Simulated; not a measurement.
NiS (Millerite):

```
CELL_PARAMETERS angstrom
4.80950 2.77677 1.04997
-4.80950 2.77677 1.04997
0.00000 -5.55353 1.04997
ATOMIC_POSITIONS crystal
Ni 0.26362 0.00019 0.00019
Ni 0.00019 0.00019 0.26362
Ni 0.00019 0.26362 0.00019
S 0.39160 0.72880 0.72880
S 0.72880 0.72880 0.39160
S 0.72880 0.39160 0.72880
```

| Item | Value |
| --- | --- |
| Program | unnamed code |
| Task | relaxation of cell and atoms |
| Functional | PBEsol |
| Potentials or basis | built-in PAW |
| Cutoff | 420 eV (not typed: the program's choice for these potentials) |
| k mesh | 9 × 9 × 9 |
| Occupations | fermi-dirac, width 0.05 eV |
| Spin | collinear spin, ferromagnetic start |
| Starting moments | [1.0, 1.0, 1.0, 0.0, 0.0, 0.0] μB |

At the start: volume 14.02 Å³/atom.

Q: Where does the relaxation end?

A: It ends after 6 steps and the volume is 13.18 Å³/atom (-6.0 %); space group R3m (No. 160, to 0.05 Å); moment 0.00 μB per cell.

Step by step:
```tsv
step	energy change (eV)	largest force (eV/Å)	volume (Å³)
1	0.0000	0.1763	84.13
2	-0.1029	0.0954	81.38
3	-0.1327	0.0282	78.78
4	-0.1332	0.0095	78.94
5	-0.1333	0.0005	79.08
6	-0.1322	0.0005	79.08
```

Final structure:
```
CELL_PARAMETERS angstrom
4.70503 2.71645 1.03121
-4.70503 2.71645 1.03121
0.00000 -5.43290 1.03121
ATOMIC_POSITIONS crystal
Ni 0.26777 0.00316 0.00316
Ni 0.00316 0.00316 0.26777
Ni 0.00316 0.26777 0.00316
S 0.38832 0.72540 0.72540
S 0.72540 0.72540 0.38832
S 0.72540 0.38832 0.72540
```

Caveat: the plane-wave basis is chosen anew once the cell has moved, so the energies of steps on either side of that aren't comparable; the PAW data sets come from PBE, with cores solved anew for the run's functional, which leaves a small shift of forces and pressure; the starting moments weren't kept.

The PBEsol cell relaxation behind this (6 atoms in its input) took 2.1 min on 2 threads of Intel Xeon 6975P-C (Granite Rapids), with a peak memory of 0.77 GiB. Launch command: `dft run input.yaml --threads 2 --pin off --max-ram 5632MiB --backend cpu --events-out ev --progress --plain --runs-dir out`. The host was shared with other jobs. The program was a development build.
